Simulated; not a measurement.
**CoGe: further runs on the relaxed cell**

One table from this session's results is given with a row withheld; the runs are named, their logs left out.

Program: an electronic-structure code. Level of theory: DFT PBE, scalar-relativistic, plane waves, PAW. These are calculated values, not measurements.

1 further run of the same task is left out (set aside as unsound or not needed).

### The system as given

The structure is cubic, space group P2_13 (No. 198). Conventional cell: a = 4.635 Å, b = 4.635 Å, c = 4.635 Å, α = 90.00°, β = 90.00°, γ = 90.00°. Co (site symmetry 3) has 7 Ge at 2.38 to 2.61 Å as nearest neighbours. Ge (site symmetry 3) is surrounded by 7 Co at 2.38 to 2.61 Å.

Coordinates:

```cif
data_structure
_symmetry_space_group_name_H-M 'P 1'
_symmetry_Int_Tables_number 1
_cell_length_a 4.6353
_cell_length_b 4.6353
_cell_length_c 4.6353
_cell_angle_alpha 90.000
_cell_angle_beta 90.000
_cell_angle_gamma 90.000
_cell_volume 99.60
loop_
_atom_site_label
_atom_site_type_symbol
_atom_site_fract_x
_atom_site_fract_y
_atom_site_fract_z
_atom_site_occupancy
Co1 Co 0.13579 0.13579 0.13579 1
Co2 Co 0.36421 0.86421 0.63579 1
Co3 Co 0.63579 0.36421 0.86421 1
Co4 Co 0.86421 0.63579 0.36421 1
Ge1 Ge 0.83942 0.83942 0.83942 1
Ge2 Ge 0.66058 0.16058 0.33942 1
Ge3 Ge 0.33942 0.66058 0.16058 1
Ge4 Ge 0.16058 0.33942 0.66058 1
```

It goes back to an entry of the Materials Project.

This cell was relaxed beforehand with the same method: volume 12.45 Å³/atom, gap on the mesh none (metal).

Set-up of the first run:

input.yaml

```yaml
crystal:
  lattice:
    - [4.6353154059, 0.0, 0.0]
    - [0.0, 4.6353154059, 0.0]
    - [0.0, 0.0, 4.6353154059]
  atoms:
    - { symbol: Co, position: [0.1357912291, 0.1357912291, 0.1357912291] }
    - { symbol: Co, position: [0.3642087709, 0.8642087709, 0.6357912291] }
    - { symbol: Co, position: [0.6357912291, 0.3642087709, 0.8642087709] }
    - { symbol: Co, position: [0.8642087709, 0.6357912291, 0.3642087709] }
    - { symbol: Ge, position: [0.8394235158, 0.8394235158, 0.8394235158] }
    - { symbol: Ge, position: [0.6605764842, 0.1605764842, 0.3394235158] }
    - { symbol: Ge, position: [0.3394235158, 0.6605764842, 0.1605764842] }
    - { symbol: Ge, position: [0.1605764842, 0.3394235158, 0.6605764842] }
basis:
  ecutwfc: 420
kpoints:
  mp_grid: { grid: [8, 8, 8] }
hamiltonian:
  xc: pbesol
scf:
  occupations: { method: gaussian, width: 0.1 }
output:
  forces: true
  stress: true
  eigenvalues: true
  write_density: true
  write_potential: true
  elf: true
  volumetric_format: npy
relax:
  adjacent_minimum: "off"
  f_tol: 0.005
  max_steps: 50
  cell: { stress_tol: 0.05 }
```

The run is started by

```console
$ dft run input.yaml --threads 2 --pin off --max-ram 5120MiB --backend cpu --events-out ev --progress --plain --runs-dir out
```

Steps of the session up to this table: The cell under PBEsol; The cell under PBE+D3(BJ); The cell under LDA; Relaxing with r2SCAN.

One of the session's tables, all rows but one given; the rest of the session is left out.

It belongs to the step «Relaxed cells side by side». 

| functional | a (Å) | b (Å) | c (Å) | volume (Å³/atom) |
| --- | --- | --- | --- | --- |
| PBE | 4.635 | 4.635 | 4.635 | 12.45 |
| PBEsol | ? | ? | ? | ? |
| PBE+D3(BJ) | 4.579 | 4.579 | 4.579 | 12.00 |
| LDA | 4.526 | 4.526 | 4.526 | 11.59 |
| r2SCAN | 4.580 | 4.580 | 4.580 | 12.01 |

Estimate the missing values for PBEsol.

As computed: a (Å): 4.568; b (Å): 4.568; c (Å): 4.568; volume (Å³/atom): 11.91. In the column «a (Å)» it lies between LDA (4.526) and PBE+D3(BJ) (4.579).

Spin polarisation is off in the runs that give these values; a magnetic solution could lie lower.

Wall times with 8 atoms in the input, where recorded: PBE cell relaxation, 1.8 min; PBE+D3(BJ) cell relaxation, 2.9 min; PBEsol cell relaxation, 3.1 min; LDA cell relaxation, 3.6 min; r2SCAN cell relaxation, 5.6 min. They ran on 2 threads of Arm Neoverse V2 or Intel Xeon at 2.5 GHz (Skylake/Cascade Lake). The times give a sense of scale, and aren't a controlled comparison. The hosts were shared with other jobs. The program was a development build.
